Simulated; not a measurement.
Density of states of BiTe (Fm-3m, a = 6.467 Å, b = 6.467 Å, c = 6.467 Å, α = 90.00°, β = 90.00°, γ = 90.00°), in states per eV and primitive cell, averaged over bins of 0.3 eV. The calculation used DFT r2SCAN, scalar-relativistic, plane waves, PAW.

Settings: cutoff 500 eV, Γ-centred mesh 12×12×12 on the computed 2-atom cell, Gaussian smearing of 0.10 eV; no spin polarisation.

The cell is relaxed at this level. The states (both spins) are summed by tetrahedra on a 18×18×18 mesh at the self-consistent density. Energies are bin centres; the table starts no lower than −8 eV and ends at 6 eV, or lower where the solved bands end.

It is a metal at this level.

| E − E_F (eV) | total | Bi 6p | Te 5p | Te 5s | Bi 6s |
| --- | --- | --- | --- | --- | --- |
| -5.90 | 0.17 | 0.08 | 0.09 | 0.00 | 0.00 |
| -5.60 | 0.49 | 0.23 | 0.26 | 0.00 | 0.00 |
| -5.30 | 0.73 | 0.32 | 0.39 | 0.01 | 0.01 |
| -5.00 | 0.90 | 0.39 | 0.49 | 0.01 | 0.01 |
| -4.70 | 1.15 | 0.48 | 0.64 | 0.01 | 0.01 |
| -4.40 | 1.55 | 0.62 | 0.89 | 0.02 | 0.02 |
| -4.10 | 1.83 | 0.70 | 1.07 | 0.02 | 0.02 |
| -3.80 | 1.80 | 0.66 | 1.08 | 0.02 | 0.03 |
| -3.50 | 1.78 | 0.62 | 1.10 | 0.03 | 0.04 |
| -3.20 | 1.78 | 0.57 | 1.13 | 0.03 | 0.04 |
| -2.90 | 1.78 | 0.51 | 1.18 | 0.03 | 0.05 |
| -2.60 | 1.65 | 0.39 | 1.16 | 0.03 | 0.06 |
| -2.30 | 1.72 | 0.29 | 1.31 | 0.02 | 0.07 |
| -2.00 | 2.15 | 0.22 | 1.73 | 0.02 | 0.16 |
| -1.70 | 0.52 | 0.03 | 0.43 | 0.00 | 0.05 |
| -1.40 | 0.00 | 0.00 | 0.00 | 0.00 | 0.00 |
| -1.10 | 0.00 | 0.00 | 0.00 | 0.00 | 0.00 |
| -0.80 | 0.00 | 0.00 | 0.00 | 0.00 | 0.00 |
| -0.50 | 1.00 | 0.86 | 0.06 | 0.06 | 0.00 |
| -0.20 | 1.94 | 1.56 | 0.20 | 0.13 | 0.01 |
| 0.10 | 1.40 | 1.01 | 0.25 | 0.08 | 0.01 |
| 0.40 | 1.21 | 0.81 | 0.29 | 0.06 | 0.01 |
| 0.70 | 1.15 | 0.74 | 0.32 | 0.05 | 0.01 |
| 1.00 | 1.12 | 0.69 | 0.34 | 0.04 | 0.01 |
| 1.30 | 1.12 | 0.67 | 0.36 | 0.03 | 0.01 |
| 1.60 | 1.15 | 0.68 | 0.38 | 0.03 | 0.01 |
| 1.90 | 1.20 | 0.70 | 0.42 | 0.02 | 0.01 |
| 2.20 | 1.39 | 0.81 | 0.49 | 0.02 | 0.01 |
| 2.50 | 1.48 | 0.78 | 0.51 | 0.02 | 0.01 |
| 2.80 | 1.49 | 0.70 | 0.48 | 0.01 | 0.01 |
| 3.10 | 1.45 | 0.64 | 0.46 | 0.01 | 0.01 |
| 3.40 | 1.30 | 0.55 | 0.41 | 0.01 | 0.00 |
| 3.70 | 1.36 | 0.51 | 0.38 | 0.00 | 0.00 |
| 4.00 | 1.17 | 0.34 | 0.27 | 0.00 | 0.00 |
| 4.30 | 1.04 | 0.23 | 0.19 | 0.00 | 0.00 |
| 4.60 | 1.15 | 0.17 | 0.14 | 0.00 | 0.00 |
| 4.90 | 0.98 | 0.11 | 0.09 | 0.00 | 0.00 |
| 5.20 | 0.87 | 0.04 | 0.03 | 0.00 | 0.00 |
| 5.50 | 0.85 | 0.01 | 0.01 | 0.00 | 0.00 |
| 5.80 | 0.84 | 0.01 | 0.00 | 0.00 | 0.00 |

The columns after the total are the Löwdin projections on the occupied valence shells of the potentials. The rest of the total lies in shells that are empty in the free atom, which aren't projected, and between the atoms.

Spin-orbit coupling is left out, which matters for the bands of heavy elements.

Cost: 1 run of about 2.1 core-minutes, on AMD EPYC 7571 (shared hosts).